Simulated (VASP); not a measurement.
# LiSn4Ru (I4/mcm) in VASP: single point with PBE

Aim: the single point of LiSn4Ru with PBE.

All numbers are computed with VASP 6.6.1; they aren't measurements. Logs are shortened: lines on timing, memory, paths and dates and some standing lists are left out, and cuts for length are marked.

## 1. The structure

The structure is tetragonal, space group I4/mcm (No. 140). Conventional cell: a = 6.678 Å, b = 6.678 Å, c = 11.163 Å, α = 90.00°, β = 90.00°, γ = 90.00°. Li (site symmetry 4/m) is surrounded by 2 Ru at 2.79 Å and 8 Sn at 2.95 Å. Around Sn (site symmetry m) lie 2 Ru at 2.81 Å and 2 Li at 2.95 Å and 3 Sn at 3.01 to 3.08 Å. Ru (site symmetry 422) has 2 Li at 2.79 Å and 8 Sn at 2.81 Å as nearest neighbours.

The cell comes from a database or a generator and needn't be the stable form of this composition.

## 2. Single point, PBE

File INCAR:

```
PREC = Accurate
ENCUT = 520
EDIFF = 1E-6
ISMEAR = 0
SIGMA = 0.1
LREAL = False
LASPH = True
NELM = 100
ALGO = Fast
ISIF = 2
LWAVE = False
LCHARG = False
GGA = PE
NBANDS = 85
```

File KPOINTS:

```
regular mesh
0
Gamma
  4 4 4
```

File POSCAR:

```
LiSn4Ru
1.0
   -3.3391146700      3.3391146700      5.5814123200
    3.3391146700     -3.3391146700      5.5814123200
    3.3391146700      3.3391146700     -5.5814123200
Li Sn Ru
2 8 2
Direct
    0.5000000000      0.5000000000      0.0000000000
    0.0000000000      0.0000000000      0.0000000000
    0.2026952400      0.0212058300      0.5000000000
    0.0212058300      0.5212058400      0.8185105900
    0.7026952500      0.2026952400      0.1814894100
    0.2973047500      0.7973047500      0.8185105900
    0.9787941600      0.4787941600      0.1814894100
    0.7973047500      0.9787941600      0.5000000000
    0.4787941600      0.2973047500      0.5000000000
    0.5212058400      0.7026952500      0.5000000000
    0.7500000000      0.7500000000      0.0000000000
    0.2500000000      0.2500000000      0.0000000000
```

Potentials or basis: VASP PAW PBE potentials, release 64 (Li_sv, Sn_d, Ru_pv).

Command:

```
cat potpaw_PBE.64/Li_sv/POTCAR potpaw_PBE.64/Sn_d/POTCAR potpaw_PBE.64/Ru_pv/POTCAR > POTCAR
mpirun -np 1 vasp_std > vasp.out
```

OUTCAR:

```text
PREC = Accurate
   ENCUT = 520
   EDIFF = 1E-6
   ISMEAR = 0
   LREAL = False
   LASPH = True
   NELM = 100
   ISIF = 2
   GGA = PE

 ion  position               nearest neighbor table
   1  0.500  0.500  0.000-  11 2.79  12 2.79   8 2.95  10 2.95   6 2.95   7 2.95   9 2.95   3 2.95
                             4 2.95   5 2.95
   2  0.000  0.000  0.000-  11 2.79  12 2.79   4 2.95   5 2.95   9 2.95   6 2.95   7 2.95   8 2.95
                            10 2.95   3 2.95
   3  0.203  0.021  0.500-  12 2.81  11 2.81   2 2.95   1 2.95  10 3.01   8 3.03   9 3.08   7 3.28
                             6 3.28   5 3.55   4 3.55   5 3.55   4 3.55
   4  0.021  0.521  0.819-  11 2.81  12 2.81   2 2.95   1 2.95   5 3.01   7 3.03   6 3.08   9 3.28
                             8 3.28  10 3.55   3 3.55  10 3.55   3 3.55
   5  0.703  0.203  0.181-  11 2.81  12 2.81   2 2.95   1 2.95   4 3.01   6 3.03   7 3.08   8 3.28
                             9 3.28   3 3.55  10 3.55   3 3.55  10 3.55
   6  0.297  0.797  0.819-  11 2.81  12 2.81   1 2.95   2 2.95   7 3.01   5 3.03   4 3.08   3 3.28
                            10 3.28   9 3.55   8 3.55   9 3.55   8 3.55
   7  0.979  0.479  0.181-  11 2.81  12 2.81   1 2.95   2 2.95   6 3.01   4 3.03   5 3.08   3 3.28
                            10 3.28   8 3.55   9 3.55   8 3.55   9 3.55
   8  0.797  0.979  0.500-  12 2.81  11 2.81   1 2.95   2 2.95   9 3.01   3 3.03  10 3.08   5 3.28
                             4 3.28   6 3.55   7 3.55   7 3.55   6 3.55
   9  0.479  0.297  0.500-  11 2.81  12 2.81   2 2.95   1 2.95   8 3.01  10 3.03   3 3.08   4 3.28
                             5 3.28   6 3.55   7 3.55   6 3.55   7 3.55
  10  0.521  0.703  0.500-  11 2.81  12 2.81   1 2.95   2 2.95   3 3.01   9 3.03   8 3.08   7 3.28
                             6 3.28   4 3.55   5 3.55   4 3.55   5 3.55
  11  0.750  0.750  0.000-   1 2.79   2 2.79   5 2.81   4 2.81   3 2.81   6 2.81   7 2.81   8 2.81
                             9 2.81  10 2.81
  12  0.250  0.250  0.000-   1 2.79   2 2.79   3 2.81   7 2.81   9 2.81  10 2.81   6 2.81   8 2.81
                             4 2.81   5 2.81

  LATTYP: Found a body centered tetragonal cell.
 ALAT       =     6.6782293400
 C/A-ratio  =     1.6715246021

  Lattice vectors:

 A1 = (  -3.3391146700,   3.3391146700,   5.5814123200)
 A2 = (   3.3391146700,  -3.3391146700,   5.5814123200)
 A3 = (   3.3391146700,   3.3391146700,  -5.5814123200)

Analysis of symmetry for initial positions (statically):
=====================================================================
 Subroutine PRICEL returns:
 Original cell was already a primitive cell.

 Routine SETGRP: Setting up the symmetry group for a
 body centered tetragonal supercell.

 Subroutine GETGRP returns: Found 16 space group operations
 (whereof  8 operations were pure point group operations)
 out of a pool of 16 trial point group operations.

The static configuration has the point symmetry C_4h.
 The point group associated with its full space group is D_4h.

Analysis of symmetry for dynamics (positions and initial velocities):
=====================================================================
 Subroutine PRICEL returns:
 Original cell was already a primitive cell.

 Routine SETGRP: Setting up the symmetry group for a
 body centered tetragonal supercell.

 Subroutine GETGRP returns: Found 16 space group operations
 (whereof  8 operations were pure point group operations)
 out of a pool of 16 trial point group operations.

The dynamic configuration has the point symmetry C_4h.
 The point group associated with its full space group is D_4h.

 Subroutine INISYM returns: Found 16 space group operations
 (whereof  8 operations are pure point group operations),
 and found     1 'primitive' translations

----------------------------------------------------------------------------------------

                                     Primitive cell

  volume of cell :     248.9240

  direct lattice vectors                    reciprocal lattice vectors
    -3.339114670  3.339114670  5.581412320     0.000000000  0.149740290  0.089583061
     3.339114670 -3.339114670  5.581412320     0.149740290  0.000000000  0.089583061
     3.339114670  3.339114670 -5.581412320     0.149740290  0.149740290  0.000000000

  length of vectors
     7.311055809  7.311055809  7.311055809     0.174491488  0.174491488  0.211764749

  position of ions in fractional coordinates (direct lattice)
[... 45 lines left out ...]

  Shift w.r.t. Gamma in fractional coordinates (k-lattice)
     0.000000000  0.000000000  0.000000000

 Subroutine IBZKPT returns following result:
 ===========================================

 Found     13 irreducible k-points:

 Following reciprocal coordinates:
            Coordinates               Weight
  0.000000  0.000000  0.000000      1.000000
  0.250000  0.000000 -0.000000      8.000000
  0.500000  0.000000 -0.000000      4.000000
  0.250000  0.250000 -0.000000      8.000000
  0.500000  0.250000 -0.000000     16.000000
 -0.250000  0.250000  0.000000      4.000000
  0.500000  0.500000 -0.000000      2.000000
  0.250000  0.250000  0.250000      2.000000
 -0.250000  0.250000  0.250000      4.000000
  0.500000  0.500000  0.250000      4.000000
 -0.250000  0.500000  0.250000      8.000000
 -0.250000 -0.250000  0.250000      2.000000
  0.500000  0.500000  0.500000      1.000000
   k-points           NKPTS =     13   k-points in BZ     NKDIM =     13   number of bands    NBANDS=     85
   number of dos      NEDOS =    301   number of ions     NIONS =     12
   total plane-waves  NPLWV = 157464
   dimension x,y,z NGX =    54 NGY =   54 NGZ =   54
   dimension x,y,z NGXF=   108 NGYF=  108 NGZF=  108
   ions per type =               2   8   2
   NGX,Y,Z   is equivalent  to a cutoff of  12.28, 12.28, 12.28 a.u.
   NGXF,Y,Z  is equivalent  to a cutoff of  24.56, 24.56, 24.56 a.u.
 SYSTEM =  unknown system
   PREC   = accura    normal or accurate (medium, high low for compatibility)
   ISTART =      0    job   : 0-new  1-cont  2-samecut
   ICHARG =      2    charge: 1-file 2-atom 10-const
   ISPIN  =      1    spin polarized calculation?
   LNONCOLLINEAR =      F non collinear calculations
   LSORBIT =      F    spin-orbit coupling
   LASPH  =      T    aspherical Exc in radial PAW
   ENCUT  =  520.0 eV  38.22 Ry    6.18 a.u.  13.59 13.59 13.59*2*pi/ulx,y,z
   NELM   =    100;   NELMIN=  2; NELMDL= -5     # of ELM steps
   EDIFF  = 0.1E-05   stopping-criterion for ELM
   LREAL  =      F    real-space projection
   EDIFFG = 0.1E-04   stopping-criterion for IOM
   NSW    =      0    number of steps for IOM
   IBRION =     -1    ionic relax: 0-MD 1-quasi-New 2-CG
   NFREE  =      0    steps in history (QN), initial steepest desc. (CG)
   ISIF   =      2    stress and relaxation
   ISYM   =      2    0-nonsym 1-usesym 2-fastsym
   POTIM  = 0.5000    time-step for ionic-motion
   TEBEG  =    0.0;   TEEND  =   0.0 temperature during run
   PSTRESS=    0.0 pullay stress
   NELECT =     146.0000    total number of electrons
   NUPDOWN=      -1.0000    fix difference up-down
   EMIN   =  10.00;   EMAX   =-10.00  energy-range for DOS
   EFERMI =   0.00;   METHOD = LEGACY
   ISMEAR =     0;   SIGMA  =   0.10  broadening in eV -4-tet -1-fermi 0-gaus
   EFERMI_NEDOS =   21; number of points for ismear=-14 and -15
   IALGO  =     68    algorithm
   IMIX   =      4    mixing-type and parameters
     AMIX     =   0.40;   BMIX     =  1.00
     AMIX_MAG =   1.60;   BMIX_MAG =  1.00
  volume/ion in A,a.u.               =      20.74       139.99
  Fermi-wavevector in a.u.,A,eV,Ry     =   1.370367  2.589618 25.550455  1.877905
  Thomas-Fermi vector in A             =   2.496159
   LORBIT       =      0    0 simple, 1 ext, 2 COOP (PROOUT), +10 PAW based schemes
   GGA     = PE    functional components
   LHFCALC =     F    Hartree Fock is set to
   AEXX    =    0.0000 exact exchange contribution
   IVDW    =     0    specifies the selected vdW correction
   LEPSILON=     F    determine dielectric tensor
   LRPA    =     F    only Hartree local field effects (RPA)
 non-spin polarized calculation
 RMM-DIIS sequential band-by-band and
 Gauss-broadening in eV      SIGMA  =   0.10
  energy-cutoff  :      520.00
  volume of cell :      248.92
 maximum number of plane-waves:      6773
   NGX = 27   NGY = 27   NGZ = 27

 number of electron     146.0000009 magnetization

 Free energy of the ion-electron system (eV)
  ---------------------------------------------------
  ext. energy  EPLUGINS =         0.00000000
  ---------------------------------------------------
  free energy    TOTEN  =       -55.96128143 eV

  energy without entropy =      -55.93581336  energy(sigma->0) =      -55.94854740

 E-fermi :   8.6370     XC(G=0): -10.8920

 val. band max:        8.6099668836   @ k =  -0.2500   0.2500   0.0000
 cond. band min:       8.6554833456   @ k =   0.2500   0.2500  -0.0000
 fundamental gap:      0.0455164620
 Fermi energy:         8.6369949032

 k-point     1 :       0.0000    0.0000    0.0000
  band No.  band energies     occupation
      1     -37.3992      2.00000
      2     -37.3989      2.00000
      3     -33.4313      2.00000
      4     -33.4313      2.00000
      5     -33.4307      2.00000
      6     -33.4307      2.00000
[... 1133 lines left out ...]
     84      13.3380      0.00000
     85      13.8178      0.00000

------------------------ aborting loop because EDIFF is reached ----------------------------------------

  FORCE on cell =-STRESS in cart. coord.  units (eV):
  Direction    XX          YY          ZZ          XY          YZ          ZX
  --------------------------------------------------------------------------------------
  -------------------------------------------------------------------------------------
  Total        2.7158850      2.7158850      3.1901155      0.0000000     -0.0000000      0.0000000
  in kB       17.4805538     17.4805538     20.5328966      0.0000000     -0.0000000      0.0000000
  external PRESSURE =      18.4980014 kB  Pullay stress =       0.0000000 kB

 VOLUME and BASIS-vectors are now :
 -----------------------------------------------------------------------------
  energy-cutoff  :      520.00
  volume of cell :      248.92
      direct lattice vectors                 reciprocal lattice vectors
    -3.339114670  3.339114670  5.581412320     0.000000000  0.149740290  0.089583061
     3.339114670 -3.339114670  5.581412320     0.149740290  0.000000000  0.089583061
     3.339114670  3.339114670 -5.581412320     0.149740290  0.149740290  0.000000000

 POSITION                                       TOTAL-FORCE (eV/Angst)
 -----------------------------------------------------------------------------------
      0.00000      0.00000      5.58141         0.000000     -0.000000      0.000000
      0.00000      0.00000      0.00000         0.000000     -0.000000      0.000000
      1.06354      2.27557     -1.54102         0.041146     -0.041146      0.137285
      4.40266      1.06354     -1.54102         0.041146      0.041146      0.137285
     -1.06354      2.27557      4.04039        -0.041146     -0.041146      0.137285
      4.40266      1.06354      1.54102         0.041146      0.041146     -0.137285
     -1.06354      2.27557      7.12243        -0.041146     -0.041146     -0.137285
      2.27557      1.06354      7.12243        -0.041146      0.041146     -0.137285
      1.06354      2.27557      1.54102         0.041146     -0.041146     -0.137285
      2.27557      1.06354      4.04039        -0.041146      0.041146      0.137285
      0.00000      0.00000      8.37212         0.000000     -0.000000      0.000000
      0.00000      0.00000      2.79071         0.000000     -0.000000      0.000000
 -----------------------------------------------------------------------------------
    total drift:                                0.000003     -0.000003      0.000104

  FREE ENERGIE OF THE ION-ELECTRON SYSTEM (eV)
  ---------------------------------------------------
  free  energy   TOTEN  =       -55.9612814318 eV

  energy  without entropy=      -55.9358133646  energy(sigma->0) =      -55.94854740
```

It took 36 min on 1 thread of Intel Xeon Platinum 8259CL at 2.50GHz (Skylake/Cascade Lake), shared host; peak memory 0.53 GiB.

What came out:

| Item | Value |
| --- | --- |
| Free energy | -55.9613 eV |
| Largest force | 0.149 eV/Å |
| Band gap on the k mesh | none (metal or under the smearing width) |

Forces in eV/Å, atoms in the order of the input:
```
Li   0.000  0.000  0.000
Li   0.000  0.000  0.000
Sn   0.041 -0.041  0.137
Sn   0.041  0.041  0.137
Sn  -0.041 -0.041  0.137
Sn   0.041  0.041 -0.137
Sn  -0.041 -0.041 -0.137
Sn  -0.041  0.041 -0.137
Sn   0.041 -0.041 -0.137
Sn  -0.041  0.041  0.137
Ru   0.000  0.000  0.000
Ru   0.000  0.000  0.000
```

Caveat: the cutoff is under 1.25 times the usual one of these potentials, so pressure, stress and relaxed cells hold a basis-set (Pulay) error.
